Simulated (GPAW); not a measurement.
MgAl2C2:

```xyz
5
Lattice="3.3770 0.0000 0.0000 -1.6885 2.9246 0.0000 0.0000 0.0000 5.8170" Properties=species:S:1:pos:R:3 pbc="T T T"
Al    1.6885    0.9749    3.6222
Al    0.0000    1.9497    2.1948
Mg    0.0000    0.0000    0.0000
C     1.6885    0.9749    1.5438
C     0.0000    1.9497    4.2732
```

| Item | Value |
| --- | --- |
| Program | GPAW 26.7.0 |
| Task | relaxation of cell and atoms |
| Functional | PBEsol |
| Dispersion | D4 |
| Potentials or basis | PAW data sets generated in the run's folder for this functional |
| Cutoff | 800 eV |
| Basis | pw |
| k mesh | 7 × 7 × 4 |
| Occupations | fermi-dirac, width 0.05 eV |
| Spin | no spin polarisation |

At the start: pressure -0.8 GPa; volume 11.49 Å³/atom.

Problem. How do energy, volume and symmetry change on relaxing?

Solution. Over 15 steps the energy falls by 99.3 meV/atom and the volume is 11.26 Å³/atom (-2.0 %); space group P-3m1 (No. 164, to 0.05 Å).

The path:
| step | energy change (eV) | largest force (eV/Å) | pressure (GPa) | volume (Å³) |
| --- | --- | --- | --- | --- |
| 1 | 0.0000 | 3.0759 | -0.80 | 57.45 |
| 2 | -0.2433 | 2.1402 | -1.56 | 57.42 |
| 3 | -0.4852 | 0.2048 | -1.63 | 57.24 |
| 4 | -0.4885 | 0.1670 | -1.48 | 57.17 |
| 5 | -0.4907 | 0.1510 | -1.31 | 57.06 |
| 6 | -0.4936 | 0.1106 | -0.97 | 56.81 |
| 7 | -0.4951 | 0.0878 | -0.66 | 56.61 |
| 8 | -0.4956 | 0.0534 | -0.48 | 56.50 |
| 9 | -0.4959 | 0.0588 | -0.34 | 56.44 |
| 10 | -0.4962 | 0.0431 | -0.12 | 56.37 |
| 11 | -0.4963 | 0.0325 | 0.11 | 56.29 |
| 12 | -0.4964 | 0.0131 | 0.21 | 56.25 |
| 13 | -0.4965 | 0.0121 | 0.21 | 56.25 |
| 14 | -0.4965 | 0.0135 | 0.17 | 56.26 |
| 15 | -0.4966 | 0.0175 | 0.08 | 56.28 |

Final structure:
```
Al Mg C
1.0
     3.36545    0.00000    0.00000
    -1.68273    2.91457    0.00000
     0.00000    0.00000    5.73745
Al Mg C
2 1 2
Direct
  0.66667 0.33333 0.65065
  0.33333 0.66667 0.34935
  0.00000 0.00000 0.00000
  0.66667 0.33333 0.26776
  0.33333 0.66667 0.73224
```

Caveat: the real-space grid changes only in steps as the cell moves.

Cost: the PBEsol+D4 cell relaxation behind this (5 atoms in its input) took 15 min (wall time) on one thread of Arm Neoverse V2. The host was shared with other jobs.
